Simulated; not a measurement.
An 8-atom cell of InGaAg2S4 (I-4) from a materials database at its r2SCAN geometry, run at 3 levels of theory. (Simulation; no magnetic order is allowed.)

The PBE+SOC input:
```yaml
crystal:
  lattice:
    - [-2.9090161821, 2.9090161821, 5.4455469616]
    - [2.9090161821, -2.9090161821, 5.4455469616]
    - [2.9090161821, 2.9090161821, -5.4455469616]
  atoms:
    - { symbol: In, position: [0.5, 0.5, 0.0] }
    - { symbol: Ga, position: [0.75, 0.25, 0.5] }
    - { symbol: Ag, position: [0.25, 0.75, 0.5] }
    - { symbol: Ag, position: [0.0, 0.0, 0.0] }
    - { symbol: S, position: [0.6337243454, 0.5929254184, 0.4898925953] }
    - { symbol: S, position: [0.1030328231, 0.1438317502, 0.5101074047] }
    - { symbol: S, position: [0.8561682498, 0.3662756546, 0.9592010729] }
    - { symbol: S, position: [0.4070745816, 0.8969671769, 0.0407989271] }
kpoints:
  mp_grid: { grid: [6, 6, 6] }
  band_path:
    path:
      - [0.0, 0.0, 0.0]
      - [0.0, 0.0, 0.5]
      - [0.25, 0.25, 0.25]
      - [0.0, 0.5, 0.0]
      - [0.5, 0.5, -0.5]
      - [0.321342655, 0.678657345, -0.321342655]
      - [-0.321342655, 0.321342655, 0.321342655]
      - [-0.14268531, 0.14268531, 0.5]
      - [0.5, 0.5, -0.14268531]
    npoints: 1
hamiltonian:
  xc: pbe
scf:
  occupations: { method: fermi_dirac, width: 0.02 }
  n_extra_bands: 12
magnetization:
  noncollinear: true
  spin_orbit: true
output:
  forces: true
  stress: true
  eigenvalues: true
  write_density: true
  write_potential: true
  elf: true
  volumetric_format: npy
```

Main results, then, where recorded, the levels near the gap in eV from the Fermi energy (columns number the bands from 0), one row a point of the path (Γ, X, P, N, M, S, S₀, R, G):
```
Crystal: 8 atoms, lattice volume = 184.329 Å³
Symmetry: 4 space group operations + 4 with time reversal
Magnetic group: BNS 82.40 (UNI 700)
```
```
Basis set: ecut = 420 eV, 3611 PW (Γ)
k-points: 36 of 216 (time reversal used)
SCF converged after 9 iterations
Free energy (F): -28180.726844 eV
Fermi energy:    7.421424 eV
--- Forces (eV/Å), atoms counted from 1 ---
  atom   1  In      0.00000      0.00000      0.00000
  atom   2  Ga      0.00000      0.00000      0.00000
  atom   3  Ag      0.00000      0.00000      0.00000
  atom   4  Ag      0.00000      0.00000      0.00000
  atom   5  S       0.21188    -0.03584      0.03434
  atom   6  S     -0.21188      0.03584      0.03434
  atom   7  S       0.03584      0.21188    -0.03434
  atom   8  S     -0.03584    -0.21188    -0.03434
--- Stress (GPa, compression-positive) ---
        1.742582       0.000000       0.000000
        0.000000       1.742582       0.000000
        0.000000       0.000000       1.845093
  P = ⅓ Tr σ = 1.7768 GPa (17.768 kbar)
```

With PBE+SOC the gap is 0.72 eV and direct, at Γ.

Question: Another run on the same cell gave
```
Basis set: ecut = 500 eV, 4707 PW (Γ)
k-points: 36 of 216 (time reversal used)
SCF converged after 8 iterations
Free energy (F): -28238.078172 eV
Fermi energy:    6.806226 eV
--- Forces (eV/Å), atoms counted from 1 ---
  atom   1  In      0.00000      0.00000      0.00000
  atom   2  Ga      0.00000      0.00000      0.00000
  atom   3  Ag      0.00000      0.00000      0.00000
  atom   4  Ag      0.00000      0.00000      0.00000
  atom   5  S     -0.00105    -0.00148      0.00222
  atom   6  S       0.00105      0.00148      0.00222
  atom   7  S       0.00148    -0.00105    -0.00222
  atom   8  S     -0.00148      0.00105    -0.00222
--- Stress (GPa, compression-positive) ---
        0.021236       0.000000       0.000000
        0.000000       0.021236       0.000000
        0.000000       0.000000      -0.026656
  P = ⅓ Tr σ = 0.0053 GPa (0.053 kbar)
```
```tsv
band_39	band_40	band_41	band_42	band_43	band_44	band_45	band_46
-1.781	-1.704	-0.206	-0.206	0.000	1.166	3.192	3.820
-1.262	-0.871	-0.674	-0.465	-0.423	2.464	2.685	4.166
-1.172	-0.874	-0.802	-0.641	-0.495	2.736	2.933	3.864
-1.542	-1.362	-1.230	-0.846	-0.299	2.953	3.824	4.251
-1.257	-1.159	-1.117	-0.840	-0.840	3.172	3.441	3.441
-1.701	-1.362	-1.319	-0.663	-0.263	3.081	3.518	3.807
-1.701	-1.362	-1.319	-0.663	-0.263	3.081	3.518	3.807
-1.382	-0.905	-0.738	-0.615	-0.488	2.646	2.892	4.499
-1.382	-0.905	-0.738	-0.615	-0.488	2.646	2.892	4.499
```
Which level of theory gave it?

Answer: It is r2SCAN, on 6×6×6; the blocks that differ from the first input, but for the band path:
```yaml
hamiltonian:
  xc: r2scan
scf:
  occupations: { method: fixed }
  n_extra_bands: 6
```
(magnetization left out)
r2SCAN gives a direct gap of 1.17 eV at Γ. The mean stress is close to zero (0.01 GPa).

Question: In the first input these blocks are replaced (the band path and keys that only write files left aside):
```yaml
kpoints:
  mp_grid: { grid: [4, 4, 4] }
hamiltonian:
  xc: pbe0
scf:
  occupations: { method: fixed }
  n_extra_bands: 6
```
(magnetization left out)
What comes out?

Answer:
```
Basis set: ecut = 420 eV, 3611 PW (Γ)
k-points: 14 of 64 (time reversal used)
hybrid outer 1: dexx = +5.774e-2 eV, tail = 1.32e-4 eV
hybrid outer 2: dexx = +5.105e-6 eV, tail = 7.29e-8 eV, Δε = 7.98e-3 eV, ΔF = 5.30e-3 eV/Å
hybrid SCF converged: 2 outer / 12 inner (+4 warm-up)
Free energy (F): -28186.552324 eV
Fermi energy:    5.966793 eV
--- Forces (eV/Å), atoms counted from 1 ---
  atom   1  In      0.00000      0.00000      0.00000
  atom   2  Ga      0.00000      0.00000      0.00000
  atom   3  Ag      0.00000      0.00000      0.00000
  atom   4  Ag      0.00000      0.00000      0.00000
  atom   5  S     -0.11292    -0.05496      0.05030
  atom   6  S       0.11292      0.05496      0.05030
  atom   7  S       0.05496    -0.11292    -0.05030
  atom   8  S     -0.05496      0.11292    -0.05030
--- Stress (GPa, compression-positive) ---
        0.311687       0.000000       0.000000
        0.000000       0.311687       0.000000
        0.000000       0.000000       0.316040
  P = ⅓ Tr σ = 0.3131 GPa (3.131 kbar)
```
```tsv
band_39	band_40	band_41	band_42	band_43	band_44	band_45	band_46
-1.967	-1.967	-0.191	-0.191	0.000	2.481	4.550	5.363
-1.366	-0.955	-0.751	-0.525	-0.494	3.890	4.124	5.683
-1.309	-0.949	-0.890	-0.729	-0.567	4.175	4.384	5.346
-1.690	-1.550	-1.326	-0.947	-0.368	4.427	5.348	5.684
-1.364	-1.364	-1.341	-0.943	-0.943	4.667	4.791	4.791
-1.898	-1.539	-1.486	-0.740	-0.321	4.565	4.938	5.287
-1.898	-1.539	-1.486	-0.740	-0.321	4.565	4.938	5.287
-1.521	-0.995	-0.819	-0.690	-0.560	4.084	4.343	5.992
-1.521	-0.995	-0.819	-0.690	-0.560	4.084	4.343	5.992
```
The PBE0 gap is direct at Γ: 2.48 eV. The mean stress, +0.3 GPa, is small, and the program warns that its thresholds are loose for a hybrid's stress.

Small level splittings and stresses of the hybrids carry the error of their coarser meshes.

Totals of different functionals, or with and without spin-orbit coupling, can't be compared.

Only the levels marked +SOC include spin-orbit coupling.

Cost: 6 timed runs behind this (inputs of 8 atoms) took 32 s to 6 min of wall time each (median 87 s), on 4 threads of Arm Neoverse N1. For example: PBE band structure, 32 s; PBE relaxation, 34 s; r2SCAN single point, 38 s; r2SCAN relaxation, 2.3 min; PBE0 single point, 6 min. Launch command: `dft run input.yaml --threads 4 --pin off --max-ram 5529MiB --backend cpu --events-out ev --progress --plain --runs-dir out`. Each time covers all that its run computed. The hosts were shared, so the times are rough. The program was a development build.
